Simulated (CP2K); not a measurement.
# AlAs under changes of volume

One of the cells (22.675 Å³/atom); the others are scaled copies at fixed shape and fractional positions:

```
As Al
1.0
     4.00279    0.00000    0.00000
     2.00140    3.46652    0.00000
     2.00140    1.15551    3.26826
As Al
1 1
Direct
  0.75000 0.75000 0.75000
  0.00000 0.00000 0.00000
```

- Program: CP2K 2026.2
- Functional: PBEsol
- Potentials or basis: POTENTIAL_UZH As GTH-PBE-q5, Al GTH-PBE-q3; TZVP-MOLOPT-PBE-GTH basis
- Density cutoff: 6123 eV
- k mesh: 8 × 8 × 8
- Occupations: fermi-dirac, width 0.05 eV
- Spin: no spin polarisation

```csv
volume (Å³/atom),energy over the lowest point (meV/atom),pressure (GPa),gap on the mesh (eV)
21.314,48.41,8.0,1.18
21.768,28.81,5.9,1.22
22.221,14.66,4.1,1.26
22.675,5.46,2.4,1.29
23.128,?,?,?
23.582,0.00,-0.4,1.36
24.035,2.94,-1.6,1.39
```

**Question.** What does the run at 23.128 Å³/atom give?

**Answer.** Energy over the lowest point 0.71 meV/atom; pressure 0.9 GPa; gap on the mesh 1.33 eV.

Worked out: A Birch-Murnaghan fit of order 3 (a polynomial in V^(-2/3)) to the other rows has its minimum at 23.44 Å³/atom with B0 = V·E''(V) = 69 GPa and B' = 4.1. It gives 0.71 meV/atom at 23.128 Å³/atom, against the run's 0.71, and -dE/dV = 0.9 GPa, against 0.9. A straight line through the other rows of the gap, of slope 1.74 eV per unit of ln V, gives 1.33 eV, against the run's 1.33.

Energies are extrapolated to zero smearing.

Caveats: the potentials were made for another functional, which shifts forces and pressure; the basis of atomic orbitals isn't converged, which shifts pressures, moduli and gaps.

A mesh can miss the band edges. Spin-orbit coupling on As is left out.

Run times: 7 timed runs behind this (PBEsol single point; inputs of 2 atoms) took 18 to 42 s of wall time each (median 23 s), on one thread of Intel Xeon 6975P-C (Granite Rapids). Launch command: `OMP_NUM_THREADS=1 cp2k.psmp -i alas_eos.inp -o alas_eos.out`. The hosts were shared, so the times are rough.
